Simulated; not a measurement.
# How TaSeS stores the work of compression

Theory: DFT PBEsol, scalar-relativistic, plane waves, PAW. Run with 420 eV cutoff, 15×15×8 k-mesh, Gaussian smearing of 0.10 eV, no spin polarisation.

The relaxed crystal:

```
Ta Se S
1.0
     3.37503    0.00000    0.00000
    -1.68751    2.92286    0.00000
     0.00000    0.00000    6.09740
Ta Se S
1 1 1
Direct
  0.00000 0.00000 0.01067
  0.66667 0.33333 0.73250
  0.33333 0.66667 0.25684
```

Cell and atoms were relaxed at each target pressure within the start's symmetry (P3m1), at zero temperature; other phases can be more stable under pressure. H = E + PV with P the target; E is the free energy at the smearing used, whose derivative the pressure is, per atom and counted from zero pressure.

A cell with an odd number of electrons and no spin polarisation is a metal by construction and may be lower with spin. Spin–orbit coupling is left out, which can shift energies with elements as heavy as these.

| P (GPa) | V (Å³/atom) | E − E0 (meV) | H − H0 (meV) |
| --- | --- | --- | --- |
| 0 | 20.050 | 0.0 | 0.0 |
| 1 | 19.474 | 1.7 | 123.2 |
| 4 | 18.434 | 17.0 | 477.2 |
| 12 | 16.927 | 88.3 | 1356.1 |

**Question.** Thermodynamics gives dH/dP = V along a relaxed path. Integrate V over P by the trapezoid rule and compare with the computed enthalpies.

**Answer.** With 1 eV/Å³ = 160.22 GPa, each step adds the mean volume times ΔP / 160.22:
```
P (GPa)  ∫V dP (meV) H − H0 (meV) difference (meV)
      1        123.3         123.2               0.1
      4        478.2         477.2               1.1
     12       1361.0        1356.1               4.9
```

V(P) curves upward, so the trapezoid rule runs high; integrating a smooth curve through the same points puts that excess at about 5.0 meV at 12 GPa, against the 4.9 meV found.

**Question.** At 12 GPa, how much of the enthalpy change is stored energy and how much is the PV term?

**Answer.** E rises by 88 meV/atom and PV is 12 × 16.927 / 160.22 = 1268 meV/atom, so PV makes 93 % of ΔH. So between rival structures at high pressure a small difference in volume can outweigh the difference in energy: 1 % of this volume is worth 12.7 meV/atom at this pressure.

**Question.** What bulk modulus do the lowest pressures give, and how is the compression shared among the axes?

**Answer.** From the pressures that the runs reached, -0.99 GPa (21.274 Å³) and 0.98 GPa (19.474 Å³), B = −ΔP/Δln V = 1.97 / 0.0884 = 22 GPa, a mean over that range. The linear compressibilities −Δln(length)/ΔP are 4.56 along a, 4.56 along b, 35.81 along c (in TPa⁻¹). With fixed angles they add up to 1/B: 44.93 against 44.93. Softest: c, at 80 % of the volume change per axis.

Run times: 5 of the runs behind this (inputs of 3 atoms) took 1.7 to 5.1 min of wall time each (median 2.1 min), on one thread of Intel Xeon at 2.5 GHz (Skylake/Cascade Lake), where recorded. Among them: PBEsol cell relaxation, 5.1 min. Launch command of the longest: `dft run input.yaml --threads 1 --pin off --max-ram 2560MiB --backend cpu --events-out ev --progress --plain --runs-dir out`. Some hosts were shared, so the times are rough. The program was a development build.
